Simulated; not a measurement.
# YOF (R-3m), random displacements

Computed with DFT PBE, scalar-relativistic, plane waves, PAW. Cutoff 420 eV, Γ-centred 6×6×8 k-points, Gaussian smearing of 0.05 eV. No spin polarisation. Energies are free energies at this smearing, counted from the undisturbed cell; pressure is positive in compression.

The undisturbed cell (relaxed at this level; it needn't be the usual structure):

```
Y O F
1.0
     3.29839   -1.90978   -0.25425
     3.29839    1.90978   -0.25425
    -1.70861    0.00000    6.51969
Y O F
2 2 2
Direct
  0.75921 0.75921 0.77754
  0.24079 0.24079 0.22246
  0.12181 0.12181 0.86542
  0.87819 0.87819 0.13458
  0.37007 0.37007 0.61021
  0.62993 0.62993 0.38979
```

After a displacement of all atoms with no net shift and a strain of the cell, the run gives ΔE = 59.3 meV/atom; stress (xx, yy, zz, yz, xz, xy; compression positive) (-3.70, -2.14, -0.38, -3.33, -0.02, 4.11) GPa; gap on the mesh 4.85 eV.

| atom | Fx (eV/Å) | Fy | Fz |
| --- | --- | --- | --- |
| Y1 | 0.367 | 0.586 | -0.132 |
| Y2 | 0.292 | -0.459 | 0.677 |
| O3 | -0.141 | -0.519 | -0.754 |
| O4 | -0.379 | 0.476 | -0.442 |
| F5 | 0.076 | 0.099 | 0.540 |
| F6 | -0.215 | -0.183 | 0.111 |

Q: Which displacements (Å, in the unstrained cell) and strain were applied?

A:
| atom | ux | uy | uz |
| --- | --- | --- | --- |
| Y1 | -0.08 | 0.03 | 0.03 |
| Y2 | -0.02 | 0.00 | -0.02 |
| O3 | -0.02 | 0.02 | 0.05 |
| O4 | 0.05 | -0.02 | 0.02 |
| F5 | 0.02 | -0.01 | -0.08 |
| F6 | 0.06 | -0.02 | -0.01 |
Strain (Voigt, engineering shear): (0.0203, 0.0301, -0.0029, 0.0883, -0.0242, -0.1071).

Cost: 1 run of about 0.25 core-minutes, on Intel Xeon 6975P-C (Granite Rapids) (shared hosts).